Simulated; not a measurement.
Ni₃Sn₂ (Pnma), clamped-ion strain scan

The calculation used an electronic-structure code, DFT PBEsol, scalar-relativistic, plane waves, PAW. Settings: plane waves to 420 eV, k-mesh 6×8×6 (Γ-centred), Gaussian smearing 0.15 eV. No spin polarisation. A magnetic state may lie lower. Energies are free energies at this smearing, counted from the undisturbed cell; pressure is positive in compression.

The starting cell (relaxed at this level; it needn't be the usual structure):

```
Ni Sn
1.0
     7.05585    0.00000    0.00000
     0.00000    5.14562    0.00000
     0.00000    0.00000    8.07634
Ni Sn
12 8
Direct
  0.90794 0.75000 0.37280
  0.09206 0.25000 0.62720
  0.23393 0.99557 0.37526
  0.76607 0.49557 0.62474
  0.26607 0.00443 0.87526
  0.26607 0.49557 0.87526
  0.76607 0.00443 0.62474
  0.23393 0.50443 0.37526
  0.73393 0.99557 0.12474
  0.40794 0.75000 0.12720
  0.73393 0.50443 0.12474
  0.59206 0.25000 0.87280
  0.55962 0.75000 0.40497
  0.09756 0.75000 0.64171
  0.90244 0.25000 0.35829
  0.40244 0.25000 0.14171
  0.59756 0.75000 0.85829
  0.05962 0.75000 0.09503
  0.44038 0.25000 0.59503
  0.94038 0.25000 0.90497
```

The cell is strained by ε times the Voigt pattern (0, 0, 0, 0, 0, 1) (xx, yy, zz, yz, xz, xy; engineering shear) with fractional coordinates fixed. The cell is metallic on the mesh throughout.

Problem. Over the sampled range (-0.0600 to 0.0450), is the undisturbed cell the lowest point?

Solution. Yes, every other sampled point lies higher.

The scan:

```
      ε  ΔE (meV/atom)
-0.0600           11.8
-0.0300            3.0
 0.0000            0.0
 0.0150            0.7
 0.0450            6.6
```

Cost: 5 runs of about 49 core-minutes in all, on Intel Xeon Processor @ 2.50GHz (Skylake/Cascade Lake) (shared hosts).